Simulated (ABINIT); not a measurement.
Wanted: the native input for an ABINIT 10.8.3 (patched build) run.

| Property | Result |
| --- | --- |
| Task | single point |
| Functional | PBE |
| Potentials or basis | JTH PAW PBE v2.0 |
| Cutoff | 626 eV |
| k mesh | 8 × 8 × 5 |
| Occupations | fermi-dirac, width 0.05 eV |
| Spin | collinear spin, ferromagnetic start |
| Starting moments | [7.0, 7.0, 0.0, 0.0, 0.0] μB |
| Fine-grid cutoff | 1224.51 eV |

Gd2O3:

```
CELL_PARAMETERS angstrom
3.72853 0.00000 0.00000
-1.86426 3.22900 0.00000
0.00000 0.00000 5.89413
ATOMIC_POSITIONS crystal
Gd 0.33333 0.66667 0.24788
Gd 0.66667 0.33333 0.75212
O 0.33333 0.66667 0.64569
O 0.66667 0.33333 0.35431
O 0.00000 0.00000 0.00000
```

The cell comes from a database or a generator and needn't be the stable form of this composition.

These files were run (other wordings do the same):

run.abi

```
# Pseudopotentials
pp_dirpath "./"
pseudos "Gd.GGA_PBE-JTH.xml, O.GGA_PBE-JTH.xml"

# Structure
acell 3*1.0
rprim
     7.0458928325     0.0000000000     0.0000000000
    -3.5229464162     6.1019221854     0.0000000000
     0.0000000000     0.0000000000    11.1382890997
ntypat 2
znucl 64 8
natom 5
typat 1 1 2 2 2
xred
     0.3333333333     0.6666666667     0.2478767500
     0.6666666667     0.3333333333     0.7521232500
     0.3333333333     0.6666666667     0.6456891300
     0.6666666667     0.3333333333     0.3543108700
     0.0000000000     0.0000000000     0.0000000000

# Plane-wave basis
ecut 23.0
pawecutdg 45.0
pawxcdev 0

# k points
kptopt 1
ngkpt 8 8 5
nshiftk 1
shiftk 0.0 0.0 0.0

# Exchange and correlation
ixc 11

# Bands and occupations
nband 39
occopt 3
tsmear 0.00183747

# Spin
nsppol 2
spinat
     0.0000000000     0.0000000000     7.0000000000
     0.0000000000     0.0000000000     7.0000000000
     0.0000000000     0.0000000000     0.0000000000
     0.0000000000     0.0000000000     0.0000000000
     0.0000000000     0.0000000000     0.0000000000

# SCF cycle
nstep 100
tolvrs 1.0e-9

# Output
iomode 3
prtwf 0
prtden 0
prteig 0
prtebands 0
enunit 2
```

Potentials or basis: JTH PAW PBE v2.0.

The run is started by

```console
$ abinit run.abi > log 2>&1
```

Results of the run:

The pressure is 4.9 GPa. The largest force is 0.201 eV/Å, the band gap on the k mesh is 3.00 eV, direct and the net moment is 14.00 μB per cell. The site moments are Gd +6.92; O +0.00 μB and the valence electrons inside the program's atomic spheres are Gd 15.53; O 4.60, 4.49.

Caveat: spin-orbit coupling is left out, which moves the levels of the heavy elements; an odd mesh through Γ misses points on the zone boundary, where band edges often lie; without U or exact exchange the f levels are misplaced, which can shift volumes.

It took 27 min on 1 thread of Intel(R) Xeon(R) Platinum 8259CL CPU @ 2.50GHz (Skylake/Cascade Lake) (shared host), peak memory 0.38 GiB.
